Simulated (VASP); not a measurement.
The system is Cs2PdF6.

```
CELL_PARAMETERS angstrom
0.00000 4.50000 4.50000
4.50000 0.00000 4.50000
4.50000 4.50000 0.00000
ATOMIC_POSITIONS crystal
Cs 0.75000 0.75000 0.75000
Cs 0.25000 0.25000 0.25000
Pd 0.00000 0.00000 0.00000
F 0.79000 0.79000 0.21000
F 0.21000 0.21000 0.79000
F 0.79000 0.21000 0.79000
F 0.21000 0.79000 0.79000
F 0.21000 0.79000 0.21000
F 0.79000 0.21000 0.21000
```

Program: VASP 6.6.1. Alike in all runs: no spin polarisation; cell as given; k mesh 5 × 5 × 5. Hardware: 1 thread of Intel(R) Xeon(R) Platinum 8375C CPU @ 2.90GHz (Ice Lake), on a shared host.

Question: Order these runs on this cell by their wall time, lowest first.
A. task band structure; level LDA; potentials or basis VASP PAW LDA potentials, release 64 (Cs_sv, Pd, F_s); cutoff (eV) 400; smearing gaussian 0.05 eV
B. task single point; level optPBE-vdW; potentials or basis VASP PAW PBE potentials, release 64 (Cs_sv, Pd, F_h); cutoff (eV) 900; smearing fermi-dirac 0.02 eV; other keys ISYM = 1
C. task single point; level PBE; potentials or basis VASP PAW PBE potentials, release 64 (Cs_sv, Pd, F); cutoff (eV) 520; smearing gaussian 0.05 eV

Answer: C (88 s), A (200 s), B (680 s).
